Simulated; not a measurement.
## Mg2Ge: projected density of states with LDA

Mg2Ge:

```
CELL_PARAMETERS angstrom
-0.01048 3.17480 3.13889
3.22744 -0.06451 3.19291
3.16285 3.16424 0.00008
ATOMIC_POSITIONS crystal
Ge 0.00000 0.00000 0.00000
Mg 0.75000 0.75000 0.75000
Mg 0.25000 0.25000 0.25000
```

The cell isn't the ideal one: cell strained at random at fixed volume.

```yaml
Program: an electronic-structure code
Task: projected density of states
Functional: LDA
Potentials_or_basis: PseudoDojo standard
Cutoff: 1143 eV
Density_cutoff: 4572 eV
k_mesh: 6 × 6 × 6
Occupations: fermi-dirac, width 0.025 eV
Spin: no spin polarisation
Driver: chain
```

```yaml
Pressure: -2.2 GPa
Largest_force: 0.029 eV/Å
Band_gap_on_the_k_mesh: none (metal or under the smearing width)
Density_of_states_at_the_Fermi_level: 0.00 states/eV per cell
```

Forces on the atoms (eV/Å):
```
Ge   0.000  0.000  0.000
Mg  -0.012  0.012 -0.023
Mg   0.012 -0.012  0.023
```

Stress tensor (GPa, compression positive):
```
-2.47  0.89 -0.67
 0.89 -2.50  0.66
-0.67  0.66 -1.59
```

Levels at points of the mesh, in eV from the Fermi level:
| k point | band 13 | band 14 | band 15 | band 16 | band 17 | band 18 | band 19 | band 20 | band 21 | band 22 |
| --- | --- | --- | --- | --- | --- | --- | --- | --- | --- | --- |
| (0.00, 0.00, 0.00) | -23.83 | -9.86 | -0.15 | -0.02 | 0.00 | 0.80 | 2.55 | 2.81 | 2.90 | 5.89 |
| (0.00, 0.00, -0.50) | -23.83 | -8.61 | -4.91 | -0.89 | -0.79 | 0.75 | 2.55 | 2.76 | 4.67 | 7.66 |
| (0.00, -0.50, 0.00) | -23.83 | -8.72 | -4.97 | -0.73 | -0.66 | 1.02 | 2.81 | 2.86 | 4.91 | 7.71 |
| (0.00, -0.50, -0.50) | -23.83 | -8.19 | -4.64 | -2.12 | -1.98 | 0.06 | 0.49 | 7.60 | 7.90 | 8.78 |
| (-0.50, 0.00, 0.00) | -23.83 | -8.63 | -4.92 | -0.83 | -0.80 | 0.81 | 2.63 | 2.73 | 4.70 | 7.44 |
| (-0.50, 0.00, -0.50) | -23.83 | -8.19 | -4.65 | -2.12 | -1.97 | 0.06 | 0.49 | 7.61 | 7.89 | 8.78 |
| (-0.50, -0.50, 0.00) | -23.84 | -8.17 | -4.56 | -2.21 | -2.01 | -0.01 | 0.40 | 7.70 | 7.77 | 8.89 |
| (-0.50, -0.50, -0.50) | -23.83 | -8.61 | -4.91 | -0.89 | -0.79 | 0.75 | 2.55 | 2.77 | 4.67 | 7.67 |

States per cell in windows of 1 eV (zero at the Fermi level; states under -8 eV left out):
```
from (eV)  total  Ge 4p  Mg 3s  Ge 4s
     -8.0   0.00   0.00   0.00   0.00
     -7.0   0.00   0.00   0.00   0.00
     -6.0   0.00   0.00   0.00   0.00
     -5.0   1.27   0.79   0.40   0.05
     -4.0   0.97   0.62   0.23   0.09
     -3.0   1.32   0.97   0.21   0.06
     -2.0   1.74   1.46   0.09   0.03
     -1.0   0.71   0.64   0.01   0.00
      0.0   0.28   0.01   0.09   0.01
      1.0   1.72   0.17   0.65   0.11
      2.0   1.50   0.17   0.37   0.05
      3.0   1.77   0.19   0.30   0.03
      4.0   1.61   0.17   0.23   0.02
      5.0   1.63   0.14   0.18   0.01
      6.0   1.81   0.13   0.20   0.01
      7.0   2.02   0.16   0.21   0.01
```

Run time: 90 s on 2 threads of Arm Neoverse N1 (shared host), peak memory 1.6 GiB.
